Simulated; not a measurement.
TiCo:

```
Co Ti
1.0
     2.98611    0.00000    0.00000
     0.00000    2.98611    0.00000
     0.00000    0.00000    2.98611
Co Ti
1 1
Direct
  0.50000 0.50000 0.50000
  0.00000 0.00000 0.00000
```

The cell comes from a database or a generator and needn't be the stable form of this composition.

The cell isn't the ideal one: strain_shear_xy = 0.

Base run:

| Quantity | Value |
| --- | --- |
| Program | unnamed code |
| Functional | PBEsol |
| Potentials or basis | all-electron LAPW, scalar-relativistic |
| Cutoff | 279 eV (chosen from the basis error) |
| Basis error allowed | 0.001 eV/atom |
| k mesh | 9 × 9 × 9 |
| Occupations | fermi-dirac, width 0.05 eV |
| Spin | collinear spin, ferromagnetic start |
| Starting moments | [2.0, 1.0] μB |

Its results: pressure -8.1 GPa; net moment 0.73 μB per cell; site moments Co +0.82; Ti -0.04 μB.

Problem. After a change of settings the same cell gave: pressure -14.7 GPa; net moment 0.49 μB per cell; site moments Co +0.54; Ti -0.02 μB. Which change was it?
A. functional from PBEsol to PBE
B. functional from PBEsol to r2SCAN
C. functional from PBEsol to LDA

Solution. C.

LDA binds more tightly than PBEsol, so the same cell stands under less pressure.

Wall-clock times with 2 atoms in the input: PBEsol single point, 9.7 s; LDA band structure, 13 s; PBE band structure, 14 s; r2SCAN band structure, 40 s. They ran on 2 threads of Arm Neoverse V1 or Arm Neoverse V2. Each time covers all that its run computed. The hosts were shared, and the program was a development build.
